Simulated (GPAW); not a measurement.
NbRu, 2 atoms in the cell. It takes space group Pm-3m (No. 221, cubic). The conventional cell has a = 3.226 Å, b = 3.226 Å, c = 3.226 Å, α = 90.00°, β = 90.00°, γ = 90.00°. Around Ru (site symmetry m-3m) lie 8 Nb at 2.79 Å. Nb (site symmetry m-3m) has 8 Ru at 2.79 Å as nearest neighbours. 

* Program: GPAW 26.7.0
* Task: optical spectrum
* Functional: PBE
* Potentials or basis: GPAW PAW data sets (gpaw-data 1.2.1)
* Cutoff: 500 eV
* Basis: pw
* k mesh: 7 × 7 × 7
* Occupations: fermi-dirac, width 0.05 eV
* Spin: no spin polarisation
* Eta: 0.1 eV
* Response ecut: 50 eV
* Scissors: 0 eV
* Kernel: RPA
* Maxiter: 150
* Response k mesh: 21 × 21 × 21
* Domega0: 0.05 eV
* Omega2: 10 eV
* Response bands: 35
* Directions: ["x"]
* Intraband: yes

Potentials or basis: GPAW PAW data sets (gpaw-data 1.2.1), pw.

Command:

```bash
$ OMP_NUM_THREADS=1 python run.py
```

Hardware: 1 thread of Arm Neoverse V1, with other jobs on the host.

Q: Estimate the wall time of this run.

A: Run time: 4.4 min on 1 thread of Arm Neoverse V1, on a shared host, peak memory 0.53 GiB. Counts: scf iterations 22, plane waves 870, bands 28, k points 20.
